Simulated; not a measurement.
# Sr$_{2}$BBrN$_{2}$: the gap against volume

Sr$_{2}$BBrN$_{2}$, R-3m, a = 4.121 Å, c = 26.589 Å. The structure is a Materials Project entry; whether it is the stable form wasn't checked. The program: r2SCAN, PAW, 500 eV, Γ-centred 6×6×6 mesh on 6 atoms, Gaussian smearing 0.02 eV; no spin polarisation. Shape and atoms are relaxed at each volume; x = ln(V/V0) with V0 = 21.730 Å³/atom. The gap is read at the mesh points alone.

```tsv
x	gap y (eV)
-0.0619	3.024
-0.0305	2.930
0.0000	2.840
0.0296	?
0.0583	2.673
```

Problem. Fit a straight line to the other rows, give the volume deformation potential of the gap and its pressure coefficient, and predict the missing gap. B0 = 48.8 GPa.

Solution. Means x = -0.008525, y = 2.8668; Σ(Δx)² = 0.007870, ΣΔxΔy = -0.02296; the slope is their ratio. y = 2.8419 − 2.9172 x. The slope is the deformation potential a = dE_g/d ln V = -2.92 eV, and dE_g/dP = −a/B0 = 59.8 meV/GPa. At x = 0.0296 the fit asked for gives 2.756 eV. The run gave 2.754 eV, so the fit is 0.002 eV too high, within twice the rms miss on the fitted rows (0.001 eV).

Spin-orbit coupling is left out; it narrows the gap by about 0.1 eV where the valence top is a degenerate p level of Br. Semilocal functionals give gaps under the measured ones; changes of the gap mostly carry over better.

Cost: 5 runs of about 15 core-minutes in all, on AMD EPYC (Zen 3) (shared hosts).